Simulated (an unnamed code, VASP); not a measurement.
HfB2: VASP and the unnamed code over several settings

```
Hf B
1.0
     3.14000    0.00000    0.00000
    -1.57000    2.71932    0.00000
     0.00000    0.00000    3.48000
Hf B
1 2
Direct
  0.00000 0.00000 0.00000
  0.66667 0.33333 0.50000
  0.33333 0.66667 0.50000
```

Single points on this cell with VASP 6.6.1 and the unnamed code. Each row is one pair of runs. Alike in all rows: spin: off; k mesh: 10 × 10 × 8; the unnamed code's potentials, cutoff: unnamed-code PAW, 420 eV.

| level | smearing | VASP's potentials, cutoff | gap on the k mesh at the Fermi level (eV), VASP | gap on the k mesh at the Fermi level (eV), the unnamed code | pressure (GPa), VASP | pressure (GPa), the unnamed code | largest component of the traceless stress (GPa), VASP | largest component of the traceless stress (GPa), the unnamed code |
| --- | --- | --- | --- | --- | --- | --- | --- | --- |
| PBE | fermi-dirac, width 0.05 eV | VASP PAW PBE potentials, release 64 (Hf_pv, B), 520 eV | none | none | 1.0 | 1.4 | 0.51 | 0.32 |
| RPBE | gaussian, width 0.05 eV | VASP PAW PBE potentials, release 54 (Hf_pv, B), 520 eV | none | none | 5.1 | 5.6 | 0.39 | 0.21 |
| RPBE | gaussian, width 0.05 eV | VASP PAW PBE potentials, release 64 (Hf_pv, B), 520 eV | none | none | 5.1 | 5.6 | 0.39 | 0.21 |
| PBE | gaussian, width 0.05 eV | VASP PAW PBE potentials, release 64 (Hf, B), 500 eV | none | none | 1.1 | 1.4 | 0.86 | 0.38 |
| LDA | fermi-dirac, width 0.05 eV | VASP PAW LDA potentials, release 64 (Hf_pv, B), 520 eV | none | none | -9.7 | -10.1 | 0.22 | 0.02 |
| LDA+U (Hf d U = 2 eV) | fermi-dirac, width 0.05 eV | VASP PAW LDA potentials, release 64 (Hf_pv, B), 520 eV | none | none | -4.1 | -8.3 | 1.49 | 1.16 |
| LDA+U (Hf d U = 3 eV) | fermi-dirac, width 0.05 eV | VASP PAW LDA potentials, release 64 (Hf_pv, B), 520 eV | none | none | -1.2 | -7.3 | 2.13 | 1.77 |
| LDA+U (Hf d U = 4 eV) | fermi-dirac, width 0.05 eV | VASP PAW LDA potentials, release 64 (Hf_pv, B), 520 eV | none | none | 1.8 | -6.2 | 2.76 | 2.38 |

Pressure (GPa): the two programs differ by at most 7.99; largest component of the traceless stress (GPa): the two programs differ by at most 0.481.

A gap of «none» marks a metal or a gap that the smearing closes.

Caveats: U without spin polarisation on a metal has little footing (some rows); the U is typed as a test and isn't derived for this compound (some rows); the PAW data sets were made with another functional, which shifts forces and pressure a little (VASP); the PAW data sets come from PBE, with cores solved anew for the run's functional, which leaves a small shift of forces and pressure (unnamed code).

The runs don't all hold the same shells in valence.

Wall times: RPBE single point in the unnamed code, 0.71 s on 2 threads; LDA single point in the unnamed code, 1.5 s on 2 threads; PBE single point in the unnamed code (2 runs), 0.63 to 3 s each on 1 to 2 threads; LDA+U single point in the unnamed code (3 runs), 2.4 to 2.7 s each on 2 threads. They ran on various AMD EPYC, Arm Neoverse and Intel Xeon processors. Each time covers all that its run computed. The hosts were shared, so the times are rough. The unnamed code was a development build.
